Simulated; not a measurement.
A sound run on HfCo (Pm-3m), parallel moments (DFT, PBE, all-electron PAW with datasets made for the crystal, scalar-relativistic):

```yaml
crystal:
  lattice:
    - [3.164, 3.164, 0.0]
    - [3.164, 0.0, 3.164]
    - [3.164, 0.0, -3.164]
  atoms:
    - { symbol: Hf, position: [0.5, 0.25, 0.75] }
    - { symbol: Hf, position: [0.5, 0.75, 0.25] }
    - { symbol: Co, position: [0.0, 0.0, 0.0], spin: 1.0 }
    - { symbol: Co, position: [0.0, 0.5, 0.5], spin: 1.0 }
magnetization:
  spin_polarized: true
kpoints:
  mp_grid: { grid: [8, 8, 8] }
scf:
  occupations: { method: fermi_dirac, width: 0.05 }
  lower_state_search: "off"
hamiltonian:
  xc: pbe
  pseudopotentials: { kind: all_electron, datasets: crystal }
output:
  forces: true
  stress: true
  eigenvalues: true
```

It converged in 27 iterations. Site moments (μB): Hf1 -0.06, Hf2 -0.06, Co3 1.03, Co4 1.03. Cell moment 1.75 μB. Pressure 0.54 GPa.

The input is then changed, output keys apart:

```diff
-  xc: pbe
+  xc: pbesol
```

**Question.** What does the program do with it?

**Answer.** The calculation finished and met its thresholds. Free energy -896024.2134 eV against -896337.2047 eV (not comparable, since the functional, the files or the filling changed), cell moment 1.50 μB, pressure -6.83 GPa.
```
hamiltonian.pseudopotentials.datasets: crystal makes datasets for this crystal and solves the spheres of its atoms anew in each pass: cutoff 400.0 eV, the density's 1600.0 eV; for an error of 0.50 meV an atom under PBE, 2.0 meV for the cell; an energy difference from a run of another recipe may be off by several times the error for the cell, under r2SCAN by more, where some 0.1 meV an atom stays a …
band count auto-derived: 55 (N_el = 86.0; filled up to band 43; 53 by the electrons, moments and atoms)
Engine: dft
Pseudopotentials: kind: all_electron
Pseudopotential: Hf, paw, valence charge 26, recommended cutoff 400 eV (normal), crystal/all_electron/pbesol/scalar/gaussian/Hf, Koelling and Harmon's equation, gaussian nucleus
Pseudopotential: Co, paw, valence charge 17, recommended cutoff 400 eV (normal), crystal/all_electron/pbesol/scalar/gaussian/Co, Koelling and Harmon's equation, gaussian nucleus
Functional definition: PBEsol
  exchange = pbesol_x
  correlation = pbesol_c
Crystal: 4 atoms, lattice volume = 63.349 Å³
Basis set: ecut = 400 eV, 1139 PW (Γ), exchange–correlation on 60×60×60 points (8 copies of the dense FFT grid, shifted against one another)
Bands: 55, of which v1, the nominal top of the filled ones, is band 43 counted from 1 (42 counted from 0)
Symmetry: 96 space group operations
[...]
  atom   3  Co    -0.00000000     0.00000000    -0.00000000
  atom   4  Co    -0.00000000     0.00000000    -0.00000000
  max |Σ_I F_I| component: 3.45e-26 eV/Å
--- Stress (GPa, compression-positive) ---
       -6.829481       0.000000       0.000000
       -0.000000      -6.829481      -0.000000
        0.000000       0.000000      -6.829481
  P = ⅓ Tr σ = -6.8295 GPa (-68.295 kbar)
--- Band table (eV; the first three rows and the last of 58) ---
  k-point 0 ↑: bands = ["-74.3349", "-74.3332", "-41.0742", "-41.0113", "-37.7626", "-37.7626", "-37.7626", "-37.7534", "-37.7534", "-37.7534", "-9.9051", "-9.9051", "-9.9051", "-9.5554", "-9.5554", "-9.5554", "8.9613", "8.9652", "8.9652", "8.9652", "8.9701", "8.9701", "8.9701", "8.9833", "8.9833", "8.9833", "8.9968", "9.0008", "9.0008", "9.0008", "12.6013", "16.7633", "16.7633", "18.3522", "18.35 …
  k-point 1 ↑: bands = ["-74.3349", "-74.3333", "-41.0720", "-41.0137", "-37.7623", "-37.7622", "-37.7622", "-37.7538", "-37.7538", "-37.7534", "-9.8933", "-9.8925", "-9.8925", "-9.5739", "-9.5696", "-9.5696", "8.9632", "8.9656", "8.9658", "8.9658", "8.9702", "8.9702", "8.9713", "8.9817", "8.9824", "8.9824", "8.9953", "8.9987", "8.9987", "8.9996", "12.8491", "16.8764", "16.8764", "17.9777", "18.23 …
  k-point 2 ↑: bands = ["-74.3347", "-74.3334", "-41.0657", "-41.0206", "-37.7613", "-37.7613", "-37.7612", "-37.7548", "-37.7548", "-37.7536", "-9.8606", "-9.8565", "-9.8565", "-9.6227", "-9.6095", "-9.6095", "8.9659", "8.9675", "8.9675", "8.9688", "8.9710", "8.9710", "8.9747", "8.9778", "8.9801", "8.9801", "8.9916", "8.9932", "8.9932", "8.9964", "13.5572", "17.1834", "17.1834", "17.6410", "18.15 …
  k-point 28 ↓: bands = ["-73.3412", "-73.3412", "-41.0671", "-41.0671", "-36.7941", "-36.7941", "-36.7891", "-36.7891", "-36.7825", "-36.7825", "-10.0225", "-10.0225", "-9.7734", "-9.7734", "-9.5303", "-9.5303", "8.9339", "8.9339", "8.9526", "8.9526", "8.9586", "8.9586", "8.9802", "8.9802", "8.9833", "8.9833", "8.9860", "8.9860", "9.0001", "9.0001", "16.7606", "16.7606", "16.8452", "16.8452", "19 …
```

Timing: of two timed runs behind this (inputs of 4 atoms), the shorter took 54 s of wall time and the longer 60 s, on 2 threads of Arm Neoverse V1. Launch command: `dft run input.yaml --threads 2 --pin off --max-ram 6144MiB --backend cpu --events-out ev --progress --plain --runs-dir out`. The hosts were shared, so the times are rough. The program was a development build.
